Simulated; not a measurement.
**Where the states of MnRh lie**

Space group Pm-3m (No. 221). a = 3.044 Å, b = 3.044 Å, c = 3.044 Å, α = 90.00°, β = 90.00°, γ = 90.00°
```csv
atom,site,symmetry,x,y,z
Mn,1a,m-3m,0.0000,0.0000,0.0000
Rh,1b,m-3m,0.5000,0.5000,0.5000
```

The runs use the primitive cell with vectors (3.044, 0.000, 0.000), (0.000, 3.044, 0.000), (0.000, 0.000, 3.044) Å, to which the k mesh refers.

Symmetry: Pm-3m, No. 221, cubic system. Conventional cell: a = 3.044 Å, b = 3.044 Å, c = 3.044 Å, α = 90.00°, β = 90.00°, γ = 90.00°. Mn (site symmetry m-3m) has 8 Rh at 2.64 Å as nearest neighbours. Around Rh (site symmetry m-3m) lie 8 Mn at 2.64 Å.

The cell is COD entry 1522186, as deposited and not checked against the literature; nothing was relaxed.

Other magnetic orders may lie lower; this is the state that the run reached.

Level of theory: DFT, PBE, all-electron LAPW, scalar-relativistic.

Settings: a Γ-centred 12×12×12 k mesh, Fermi–Dirac smearing of 0.08 eV, basis error target 1 meV/atom, spin-polarised from start moments Mn1 4 μB, ending with a cell moment of 4.10 μB.

States per eV and cell, averaged over 0.6 eV, from -7.6 to 6.6 eV, with energies (bin centres) from the Fermi level; empty bins are left out. The partial columns, the largest 4 alone, are projections on Löwdin-orthogonalised atomic shells (those that the program's projection atoms carry: the occupied ones and, for some elements, an empty d or f shell; other empty shells have no column), summed over atoms of an element and both spins. Weights on diffuse s and p shells depend on that basis and aren't pure angular character.

```tsv
E (eV)	spin-up	spin-down	Rh 4d	Mn 3d	Rh 5s	Mn 4s
-7.4	0.05	0.01	0.00	0.00	0.03	0.02
-6.8	0.09	0.06	0.00	0.00	0.07	0.06
-6.2	0.14	0.10	0.01	0.00	0.11	0.10
-5.6	0.29	0.15	0.08	0.03	0.16	0.15
-5.0	1.15	0.25	0.58	0.30	0.25	0.26
-4.4	1.61	0.84	1.27	0.65	0.24	0.27
-3.8	1.97	1.17	1.93	0.98	0.12	0.07
-3.2	1.78	1.59	2.04	1.10	0.10	0.08
-2.6	2.07	1.69	2.06	1.41	0.12	0.08
-2.0	0.97	1.89	1.77	0.89	0.08	0.05
-1.4	2.93	1.34	2.07	1.97	0.07	0.08
-0.8	2.28	0.67	1.26	1.41	0.05	0.12
-0.2	1.68	0.20	1.04	0.65	0.04	0.08
0.4	0.69	0.25	0.41	0.40	0.02	0.05
1.0	0.24	2.42	0.69	1.72	0.08	0.06
1.6	0.31	2.56	0.56	1.94	0.16	0.05
2.2	0.30	1.72	0.30	1.45	0.11	0.05
2.8	0.28	0.98	0.17	0.82	0.09	0.06
3.4	0.26	0.46	0.07	0.28	0.09	0.11
4.0	0.23	0.37	0.05	0.16	0.09	0.10
4.6	0.21	0.31	0.04	0.10	0.08	0.08
5.2	0.18	0.27	0.03	0.06	0.06	0.07
5.8	0.14	0.23	0.02	0.04	0.04	0.05
6.4	0.09	0.19	0.01	0.02	0.03	0.03
```

(1) Which of the resolved shells contributes most within 0.3 eV of the Fermi level?

(2) Where is the centre of the filled Rh 4d states between -14 eV and the top of the filled states?

Results:

(1) Rh 4d, with 51 % of all states there; Mn 3d follows with 39 %.

(2) -2.55 eV from the Fermi level.

Run time: the run behind this (2 atoms in its input) took 70 s (wall time) on one thread (processor not recorded). The program was a development build.
